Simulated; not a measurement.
**CuO (Tenorite) under changes of volume**

One of the cells (10.163 Å³/atom); the others are scaled copies at fixed shape and fractional positions:

```
Cu O
1.0
     2.34465   -1.71340    0.00000
     2.34465    1.71340    0.00000
    -0.86055    0.00000    5.05944
Cu O
2 2
Direct
  0.49680 0.00320 0.50000
  0.00320 0.49680 0.00000
  0.40560 0.57140 0.75370
  0.57140 0.40560 0.25370
```

```yaml
Program: an electronic-structure code
Functional: r2SCAN
Potentials_or_basis: built-in PAW
Cutoff: "500 eV (not typed: the program's choice for these potentials)"
k_mesh: 10 × 10 × 5
Occupations: fermi-dirac, width 0.05 eV
Spin: no spin polarisation
```

```csv
volume (Å³/atom),energy over the lowest point (meV/atom),pressure (GPa),largest force (eV/Å)
9.553,?,?,?
9.756,6.47,6.8,0.864
9.959,0.67,2.5,0.797
10.163,0.00,-1.3,0.735
10.366,3.90,-4.7,0.721
10.569,11.87,-7.8,0.715
10.772,23.50,-10.5,0.715
```

Problem. What does the run at 9.553 Å³/atom give?

Solution. Energy over the lowest point 17.99 meV/atom; pressure 11.5 GPa; largest force 0.935 eV/Å.

Worked out: A Birch-Murnaghan fit of order 3 (a polynomial in V^(-2/3)) to the other rows has its minimum at 10.09 Å³/atom with B0 = V·E''(V) = 186 GPa and B' = 4.6 at fixed shape and positions, which overstates the stiffness. It gives 17.98 meV/atom at 9.553 Å³/atom, against the run's 17.99, and -dE/dV = 11.5 GPa, against 11.5.

Energies are extrapolated to zero smearing.

Caveats: the run has no spin polarisation; the PAW data sets come from PBE, with cores solved anew for the run's functional, which leaves a small shift of forces and pressure.

Run times: 7 timed runs behind this (r2SCAN single point; inputs of 4 atoms) took 26 to 37 s of wall time each (median 29 s), on 2 threads of Intel Xeon at 2.5 GHz (Skylake/Cascade Lake). Launch command: `dft run input.yaml --threads 2 --pin off --max-ram 5632MiB --backend cpu --events-out ev --progress --plain --runs-dir out`. The hosts were shared, and the program was a development build.
